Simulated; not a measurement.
# CuF2 (P2_1/c): a series of runs

The runs below take CuF2 through relaxation of cell and atoms, with PBEsol, PBEsol+D3(BJ), PBEsol+D3(BJ)-ATM, PBEsol+D4.

Everything below comes from runs of the program. Logs are shortened: lines on timing, memory, paths and dates and some standing lists are left out, and cuts for length are marked.

**1. The structure**

Symmetry: P2_1/c, No. 14, monoclinic system. Conventional cell: a = 3.320 Å, b = 4.540 Å, c = 5.343 Å, α = 90.00°, β = 121.44°, γ = 90.00°. Around Cu (site symmetry -1) lie 4 F at 1.91 to 1.93 Å. Around F (site symmetry 1) lie 2 Cu at 1.91 to 1.93 Å.

**2. Relaxation of cell and atoms, PBEsol**

input.yaml reads:

```yaml
crystal:
  lattice:
    - [3.32, 0.0, 0.0]
    - [0.0, 4.54, 0.0]
    - [-2.7868682953, 0.0, 4.5589330534]
  atoms:
    - { symbol: Cu, position: [0.0, 0.5, 0.5] }
    - { symbol: Cu, position: [0.0, 0.0, 0.0] }
    - { symbol: F, position: [0.256, 0.2, 0.8] }
    - { symbol: F, position: [0.744, 0.7, 0.7] }
    - { symbol: F, position: [0.744, 0.8, 0.2] }
    - { symbol: F, position: [0.256, 0.3, 0.3] }
hamiltonian:
  xc: pbesol
  pseudopotentials: { kind: paw }
kpoints:
  mp_grid: { grid: [9, 6, 6] }
scf:
  occupations: { method: fermi_dirac, width: 0.05 }
output:
  forces: true
  stress: true
  eigenvalues: true
relax:
  f_tol: 0.01
  max_steps: 40
  cell: { stress_tol: 0.05 }
```

Potentials or basis: built-in PAW.

Launch:

```
dft run input.yaml --threads 2 --pin off --max-ram 5632MiB --backend cpu --events-out ev --progress --plain --runs-dir out
```

Log:

```text
Warning: RAYON_NUM_THREADS=2 ignored (pool sized by the plan → 2); use --threads N
Engine: dft, x86_64-unknown-linux-gnu
Pseudopotentials: kind: paw
Pseudopotential: Cu, paw, valence charge 19, recommended cutoff 420 eV (normal), Cu.paw
Pseudopotential: F, paw, valence charge 7, recommended cutoff 420 eV (normal), F.paw
Functional definition: PBEsol
  exchange = pbesol_x
  correlation = pbesol_c
Crystal: 6 atoms, lattice volume = 68.716 Å³
Basis set: ecut = 420 eV, 1353 PW (Γ), exchange–correlation on 48×64×72 points (8 copies of the dense FFT grid, shifted against one another)
Bands: 40, of which v1, the nominal top of the filled ones, is band 33 counted from 1 (32 counted from 0)
Symmetry: 4 space group operations
Space group: P21/c (ITA 14), of the structure as read, at distance tolerance 4.1e-5 Å
k-points: 112 of 324
Non-local potential: Cu, projectors of the file, l = 0: 3, l = 1: 2, l = 2: 3, l = 3: 1
Non-local potential: F, projectors of the file, l = 0: 2, l = 1: 2, l = 2: 1
PAW form: soft (Blöchl's): semilocal exchange-correlation on the pseudo side does not see the compensation charge
PAW frozen core: Cu, regenerated for the run's functional, and the local potential with it (the file was generated under x = pbe(κ = 0.804, μ = 0.2195149727645171), c = pbe(β = 0.06672455060314922))
PAW frozen core: F, regenerated for the run's functional, and the local potential with it (the file was generated under x = pbe(κ = 0.804, μ = 0.2195149727645171), c = pbe(β = 0.06672455060314922))
PAW one-centre angular grid: Cu, 590 points (default); XC on 64 Gauss nodes
PAW one-centre angular grid: F, 110 points (default); XC on 64 Gauss nodes
Initial density: superposition of atomic densities (neutral atoms: chi_scale 0, normalization atom), corrected by the library's trained network
Initial wavefunctions: pseudopotential atomic-orbital guess
Functional: x = pbesol(κ = 0.804, μ = 0.12345679012345678), c = pbesol(β = 0.046)
SCF iter   1: F=—  HF=-16376.826610 eV  |F-HF|=—  |Δ(HF+E_count)|=         —  Δρ=1.71e-2  dr2=1.16e-1  ethr=1.77e-3  ⟨swp⟩=5.5  Hψ=17189  notcnv=0  defer=29
preconditioner: auto → LDOS  [metal: Δε(μ)=0.005 eV  Ē_g=14.633 eV  σ=0.050 eV  W_gap=0.03  n_scr=22 (ndim 8)  ℏωp=31.7 eV  f_vac=0.178  D(μ)=4.64/eV (n_scr^D=48)  β→1.0]
SCF iter   2: F=—  HF=-16376.855345 eV  |F-HF|=—  |Δ(HF+E_count)|=   2.87e-2  Δρ=2.19e-2  dr2=1.59e-1  ethr=1.76e-4  ⟨swp⟩=2.2  Hψ=9669  notcnv=0  defer=211
SCF iter   3: F=—  HF=-16376.790981 eV  |F-HF|=—  |Δ(HF+E_count)|=   6.44e-2  Δρ=1.64e-3  dr2=1.32e-3  ethr=1.76e-4  ⟨swp⟩=2.2  Hψ=8334  notcnv=0  defer=211
SCF iter   4: F=—  HF=-16376.791752 eV  |F-HF|=—  |Δ(HF+E_count)|=   7.71e-4  Δρ=3.06e-3  dr2=4.31e-3  ethr=2.00e-6  ⟨swp⟩=2.0  Hψ=8023  notcnv=0  defer=211
SCF iter   5: F=—  HF=-16376.791029 eV  |F-HF|=—  |Δ(HF+E_count)|=   7.23e-4  Δρ=1.67e-3  dr2=1.19e-3  ethr=2.00e-6  ⟨swp⟩=2.0  Hψ=5292  notcnv=0  defer=211
SCF iter   6: F=—  HF=-16376.790758 eV  |F-HF|=—  |Δ(HF+E_count)|=   2.71e-4  Δρ=5.82e-4  dr2=8.81e-5  ethr=1.81e-6  ⟨swp⟩=2.0  Hψ=5308  notcnv=0  defer=211
SCF iter   7: F=—  HF=-16376.790778 eV  |F-HF|=—  |Δ(HF+E_count)|=   1.97e-5  Δρ=5.13e-5  dr2=7.71e-7  ethr=1.33e-7  ⟨swp⟩=2.0  Hψ=5936  notcnv=0  defer=211
SCF iter   8: F=-16376.790779 eV  HF=-16376.790779 eV  |F-HF|=4.41e-8  |Δ(HF+E_count)|=   1.10e-6  Δρ=1.22e-5  dr2=4.47e-8  ethr=1.52e-10  ⟨swp⟩=7.7  Hψ=21343  notcnv=0
SCF 1 converged in 8 iterations: F = -16376.790779 eV  dr2 = 4.47e-8
relax step   1: F+E_penalty+E_count = -16376.79077902 eV  Δ(F+E_penalty+E_count) = +0.000e0 eV  max|allowed force component| = 1.587e-1 eV/Å  Δτ_max = 0.0000 Å  P = -0.825 GPa  Ω = 68.716 Å³  (8 SCF iters, dr2 threshold 1.00e-7 eV, accepted)
Crystal: 6 atoms, lattice volume = 68.649 Å³
Basis set: ecut = 420 eV, 1355 PW (Γ), exchange–correlation on 48×64×72 points (8 copies of the dense FFT grid, shifted against one another)
Initial density: handed on by an earlier stage of this run
Initial wavefunctions: those handed on with the density
iter 1 solved again at ethr=3.74e-6 eV; its pass at ethr=3.10e-3 eV (dr2=2.47e-3 eV) is discarded
SCF iter   1: F=—  HF=-16376.804570 eV  |F-HF|=—  |Δ(HF+E_count)|=         —  Δρ=4.33e-3  dr2=2.53e-3  ethr=3.74e-6  ⟨swp⟩=1.9  Hψ=19709  notcnv=0
preconditioner: auto → LDOS  [metal: Δε(μ)=0.006 eV  Ē_g=14.742 eV  σ=0.050 eV  W_gap=0.03  n_scr=22 (ndim 8)  ℏωp=31.7 eV  f_vac=0.173  D(μ)=4.76/eV (n_scr^D=50)  β→1.0]
[... 104 lines left out ...]
iter 1 solved again at ethr=1.90e-7 eV; its pass at ethr=3.10e-3 eV (dr2=1.25e-4 eV) is discarded
SCF iter   1: F=—  HF=-16376.816558 eV  |F-HF|=—  |Δ(HF+E_count)|=         —  Δρ=1.59e-5  dr2=2.66e-8  ethr=1.90e-7  ⟨swp⟩=3.0  Hψ=27799  notcnv=0
eigensolver tolerance schedule: the retry pair's looser diagonalisation over-reported the residual by 4707.54 of it (diagonalisation noise at 0.41 of the residual, at the tolerance the schedule requests for it); recorded, not acted on — ethr = c·dr2/N_el stays at c = 1.0e-1
preconditioner: auto → LDOS  [metal: Δε(μ)=0.003 eV  Ē_g=14.855 eV  σ=0.050 eV  W_gap=0.02  n_scr=22 (ndim 8)  ℏωp=31.8 eV  f_vac=0.171  D(μ)=4.52/eV (n_scr^D=44)  β→1.0]
SCF iter   2: F=—  HF=-16376.816575 eV  |F-HF|=—  |Δ(HF+E_count)|=   1.68e-5  Δρ=5.36e-6  dr2=1.30e-8  ethr=4.04e-11  ⟨swp⟩=2.5  Hψ=8331  notcnv=0
SCF iter   3: F=—  HF=-16376.816575 eV  |F-HF|=—  |Δ(HF+E_count)|=   1.56e-9  Δρ=3.46e-6  dr2=5.52e-9  ethr=1.97e-11  ⟨swp⟩=2.3  Hψ=6070  notcnv=0
SCF iter   4: F=—  HF=-16376.816575 eV  |F-HF|=—  |Δ(HF+E_count)|=  4.29e-10  Δρ=2.34e-6  dr2=2.67e-9  ethr=8.36e-12  ⟨swp⟩=2.0  Hψ=6655  notcnv=0
SCF iter   5: F=—  HF=-16376.816575 eV  |F-HF|=—  |Δ(HF+E_count)|=  3.98e-10  Δρ=1.66e-6  dr2=1.20e-9  ethr=4.05e-12  ⟨swp⟩=2.0  Hψ=6787  notcnv=0
SCF iter   6: F=-16376.816575 eV  HF=-16376.816575 eV  |F-HF|=1.27e-11  |Δ(HF+E_count)|=  2.80e-10  Δρ=2.57e-7  dr2=9.67e-12  ethr=1.00e-12  ⟨swp⟩=3.0  Hψ=17243  notcnv=0
SCF 11 converged in 6 iterations: F = -16376.816575 eV  dr2 = 9.67e-12
relax step  11: F+E_penalty+E_count = -16376.81657484 eV  Δ(F+E_penalty+E_count) = +1.045e-4 eV  max|allowed force component| = 5.109e-4 eV/Å  Δτ_max = 0.0000 Å  P = -0.005 GPa  Ω = 68.242 Å³  stress off target by 2.01e-2 GPa  SCF on the basis re-selected at this cell (its energy is not comparable with the rows above)  (6 SCF iters)
basis re-selected at this cell: Δ(F+E_penalty+E_count) = +1.045e-4 eV, ΔP = -0.001 GPa vs the last step (what re-selecting the basis moved, of the pressure what is left beyond the Pulay correction that the steps carried, after the strain that the cell walked since its last selection, with what the two solves' SCF thresholds leave and, on support functions, any second-order correction that the steps lacked; it is no measure of the basis error at this ecutwfc). This SCF's stress stands 2.01e-2 GPa from its target on what of the cell is left free (relax.cell.stress_tol is 5.00e-2 GPa) and its largest allowed force component is 5.11e-4 eV/Å (relax.f_tol is 1.00e-2 eV/Å): within both
SCF converged after 6 iterations
Free energy (F): -16376.816575 eV
Harris-Foulkes:  -16376.816575 eV  (|F-HF|=1.27e-11)
Internal energy: -16376.779559 eV  (E = F + TS)
E sigma→0 (E₀):  -16376.798067 eV
Entropy (-TS):   -0.037015 eV (-6.169 meV/atom)
Fermi energy:    6.283487 eV
--- Per-component energies (eV) ---
  E_band       = -1180.184996
  E_kinetic    = 1412.210774
  E_local      = -12635.029302  (includes V_loc(G=0)·N_el)
  E_nonlocal   = 1087.547606
  E_hartree    = 5372.987955
  E_xc         = -485.890424
  E_vxc        = -627.642410  (∫ρ·V_xc dr)
  E_paw        = -4028.511119  (= ΣΔE_a)
  E_vpaw       = -1163.256282  (= ΣTr[D̂ρ^β])
  E_aug_tail   = 0.008545  (compensation charges beyond the density's cutoff)
  E_ewald      = -7100.685769
  E_core_change = 0.582175  (= ΣΔE_core)
  E_smearing   = -0.037015  (= −TS)
  E_closure    = -0.000000  (closes the sum)
  Σ components = -16376.816575   (vs F -16376.816575, Δ=0.00e0)
--- Forces (eV/Å), atoms counted from 1 ---
  atom   1  Cu     0.00000000     0.00000000     0.00000000
  atom   2  Cu    -0.00000000     0.00000000     0.00000000
  atom   3  F      0.00022439     0.00005735    -0.00051086
  atom   4  F     -0.00022439     0.00005735     0.00051086
  atom   5  F     -0.00022439    -0.00005735     0.00051086
  atom   6  F      0.00022439    -0.00005735    -0.00051086
  max |Σ_I F_I| component: 0.00e0 eV/Å
--- Stress (GPa, compression-positive) ---
       -0.019248      -0.000000       0.004193
       -0.000000       0.005906      -0.000000
        0.004193      -0.000000      -0.000555
  P = ⅓ Tr σ = -0.0046 GPa (-0.046 kbar)
--- Band table (eV; the first three rows and the last of 112) ---
  k-point 0: bands = ["-105.2520", "-105.2519", "-63.0444", "-63.0437", "-62.9925", "-62.9913", "-62.3207", "-62.3206", "-17.1127", "-16.3372", "-16.3304", "-16.2161", "-1.3109", "-0.0970", "0.5793", "0.9374", "1.1756", "1.2814", "1.3332", "1.8808", "2.8734", "3.1746", "3.1787", "3.4907", "4.3605", "4.5157", "4.5499", "4.6663", "4.8333", "5.1123", "5.4772", "6.0616", "6.2128", "7.0944", "9.4592", "14.9508", "14.9939", "16.0171", "18.8823", "19.2090"]
  k-point 1: bands = ["-105.2520", "-105.2519", "-63.0444", "-63.0437", "-62.9924", "-62.9914", "-62.3207", "-62.3206", "-17.0660", "-16.3968", "-16.3270", "-16.2142", "-1.1658", "-0.0576", "0.6492", "0.9000", "1.0168", "1.3455", "1.3673", "1.8565", "2.7055", "2.8773", "3.0943", "3.4557", "4.4950", "4.6044", "4.6923", "4.7041", "4.8852", "5.1705", "5.4272", "6.0176", "6.1829", "6.9763", "9.8383", "14.4074", "15.1367", "16.2578", "18.8845", "19.1159"]
  k-point 2: bands = ["-105.2520", "-105.2519", "-63.0443", "-63.0439", "-62.9922", "-62.9916", "-62.3207", "-62.3206", "-16.9356", "-16.5541", "-16.2993", "-16.2298", "-0.7709", "-0.0045", "0.6551", "0.6656", "1.0548", "1.3719", "1.4632", "1.8880", "2.1647", "2.4497", "3.0406", "3.3219", "4.7256", "4.7432", "4.7848", "4.8604", "4.9877", "5.2647", "5.4960", "5.9196", "6.1264", "6.6506", "10.7990", "13.2976", "15.6100", "16.3680", "18.5985", "19.0600"]
  k-point 111: bands = ["-105.2518", "-105.2518", "-63.0442", "-63.0442", "-62.9931", "-62.9931", "-62.3218", "-62.3218", "-16.5253", "-16.5253", "-16.3317", "-16.3317", "-0.5032", "-0.5032", "0.4087", "0.4087", "0.7080", "0.7080", "1.5884", "1.5884", "2.4956", "2.4956", "3.1507", "3.1507", "4.6987", "4.6987", "4.9233", "4.9233", "5.1271", "5.1271", "5.3852", "5.3852", "6.4121", "6.4121", "14.3728", "14.3728", "16.1009", "16.1009", "18.0989", "18.0989"]
--- Relaxed structure (8 steps of the walk, 8 accepted, 3 SCFs on fresh bases) ---
  F+E_penalty+E_count = -16376.81657484 eV   max|allowed force component| = 5.109e-4 eV/Å   (the final SCF, on the basis selected at the relaxed cell)
  cell:  # Å, volume = 68.2419 Å³
    - [3.220004435009276, 4.758119805839916e-18, -0.0142857777230432]
    - [6.506585517624464e-18, 4.615457462374332, -1.0919656548356962e-17]
    - [-2.722547040634894, -1.4959246709208383e-17, 4.603846692003556]
  atoms:
    - { symbol: Cu, position: [5.551115123125783e-17, 0.49999999999999994, 0.49999999999999994] }
    - { symbol: Cu, position: [-2.609356944519504e-19, -7.562349954928261e-20, -2.3385562450457644e-19] }
    - { symbol: F, position: [0.24763104972365851, 0.207322855379435, 0.7930998621631983] }
    - { symbol: F, position: [0.7523689502763415, 0.7073228553794351, 0.7069001378368016] }
    - { symbol: F, position: [0.7523689502763413, 0.7926771446205647, 0.2069001378368017] }
    - { symbol: F, position: [0.24763104972365832, 0.2926771446205648, 0.29309986216319817] }
```

Wall time 1.8 min (2 threads of AMD EPYC 7R43 (Zen 3), shared host); peak memory 0.58 GiB.

What came out:

```
Free energy                            : -16376.8166 eV
Relaxed volume                         : 11.37 Å³/atom
Relaxed cell                           : a = 3.220 Å, b = 4.615 Å, c = 5.349 Å, α = 90.00°, β = 120.85°, γ = 90.00°
Space group after relaxing (to 0.05 Å) : P2_1/c (No. 14)
Energy gained by relaxing              : 4.3 meV/atom
Ionic steps                            : 11
Pressure after relaxing                : 0.0 GPa
Band gap on the k mesh                 : none (metal or under the smearing width)
```

The path:
| step | energy change (eV) | largest force (eV/Å) | volume (Å³) |
| --- | --- | --- | --- |
| 1 | 0.0000 | 0.2253 | 68.72 |
| 2 | -0.0132 | 0.1632 | 68.65 |
| 3 | -0.0255 | 0.0333 | 68.25 |
| 4 | -0.0243 | 0.0086 | 68.53 |
| 5 | -0.0253 | 0.0030 | 68.35 |
| 6 | -0.0253 | 0.0037 | 68.35 |
| 7 | -0.0256 | 0.0035 | 68.35 |
| 8 | -0.0261 | 0.0036 | 68.25 |
| 9 | -0.0258 | 0.0037 | 68.25 |
| 10 | -0.0259 | 0.0006 | 68.24 |
| 11 | -0.0258 | 0.0006 | 68.24 |

Final structure:
```yaml
crystal:
  lattice:
    - [3.22000, 0.00000, -0.01429]
    - [0.00000, 4.61546, 0.00000]
    - [-2.72255, 0.00000, 4.60385]
  atoms:
    - { symbol: Cu, position: [0.00000, 0.50000, 0.50000] }
    - { symbol: Cu, position: [0.00000, 0.00000, 0.00000] }
    - { symbol: F, position: [0.24763, 0.20732, 0.79310] }
    - { symbol: F, position: [0.75237, 0.70732, 0.70690] }
    - { symbol: F, position: [0.75237, 0.79268, 0.20690] }
    - { symbol: F, position: [0.24763, 0.29268, 0.29310] }
```

Caveat: the plane-wave basis is chosen anew once the cell has moved, so the energies of steps on either side of that aren't comparable; the pressure holds a Pulay correction of +0.8 GPa for the finite cutoff; the run has no spin polarisation; semilocal functionals often make such compounds metallic where correlation or magnetic order opens a gap, which also shifts bond lengths; the PAW data sets come from PBE, with cores solved anew for the run's functional, which leaves a small shift of forces and pressure.

**3. Relaxation of cell and atoms, PBEsol+D3(BJ)**

input.yaml: that of step 2 with these lines changed.

```diff
@@ -15,2 +15,3 @@
   pseudopotentials: { kind: paw }
+  dispersion: d3bj
 kpoints:
```

Potentials or basis: built-in PAW.

Launch:

```
dft run input.yaml --threads 2 --pin off --max-ram 5632MiB --backend cpu --events-out ev --progress --plain --runs-dir out
```

Run time: 1.9 min. Hardware: 2 threads of AMD EPYC 7R43 (Zen 3), shared host; peak memory 0.57 GiB.

Results (log left out):

```yaml
Free_energy: -16377.5233 eV
Relaxed_volume: 11.07 Å³/atom
Relaxed_cell: a = 3.157 Å, b = 4.596 Å, c = 5.368 Å, α = 90.00°, β = 121.45°, γ = 90.00°
Space_group_after_relaxing_to_0.05_Å: P2_1/c (No. 14)
Energy_gained_by_relaxing: 6.9 meV/atom
Ionic_steps: 12
Pressure_after_relaxing: 0.0 GPa
Band_gap_on_the_k_mesh: none (metal or under the smearing width)
```

The path:
```
step  energy change (eV)  largest force (eV/Å)  volume (Å³)
   1              0.0000                0.2248        68.72
   2             -0.0220                0.1675        68.10
   3             -0.0423                0.0411        67.12
   4             -0.0446                0.0227        66.81
   5             -0.0452                0.0046        66.85
   6             -0.0456                0.0007        66.79
   7             -0.0400                0.0001        66.79
   8             -0.0426                0.0012        66.46
   9             -0.0424                0.0002        66.50
  10             -0.0411                0.0002        66.50
  11             -0.0415                0.0003        66.44
  12             -0.0412                0.0002        66.44
```

Final structure:
```yaml
crystal:
  lattice:
    - [3.15653, 0.00000, -0.05341]
    - [0.00000, 4.59550, 0.00000]
    - [-2.72299, 0.00000, 4.62643]
  atoms:
    - { symbol: Cu, position: [0.00000, 0.50000, 0.50000] }
    - { symbol: Cu, position: [0.00000, 0.00000, 0.00000] }
    - { symbol: F, position: [0.25940, 0.20602, 0.79380] }
    - { symbol: F, position: [0.74060, 0.70602, 0.70620] }
    - { symbol: F, position: [0.74060, 0.79398, 0.20620] }
    - { symbol: F, position: [0.25940, 0.29398, 0.29380] }
```

Levels at points of the mesh, in eV from the Fermi level:
```
             k point  band 29  band 30  band 31  band 32  band 33  band 34  band 35  band 36  band 37  band 38
  (0.00, 0.00, 0.00)    -1.54    -1.23    -0.83    -0.13    -0.03     0.75     3.18     8.77     8.80     9.82
 (0.00, 0.00, -0.50)    -1.22    -1.22    -0.39    -0.39    -0.07    -0.07     5.79     5.79     9.98     9.98
 (0.00, -0.50, 0.00)    -1.21    -1.21    -0.42    -0.42    -0.03    -0.03     5.78     5.78     9.97     9.97
(0.00, -0.50, -0.50)    -1.07    -1.07    -0.66    -0.66     0.00     0.00     7.12     7.12     8.26     8.26
```

Caveat: the plane-wave basis is chosen anew once the cell has moved, so the energies of steps on either side of that aren't comparable; the pressure holds a Pulay correction of +0.8 GPa for the finite cutoff; the run has no spin polarisation; semilocal functionals often make such compounds metallic where correlation or magnetic order opens a gap, which also shifts bond lengths; pairwise dispersion overbinds metals, which lowers pressure and volume; the PAW data sets come from PBE, with cores solved anew for the run's functional, which leaves a small shift of forces and pressure. With open d or f shells a metallic result of PBEsol can be an artefact of self-interaction; +U or a hybrid may open a gap.

[end of part 1 of 2]
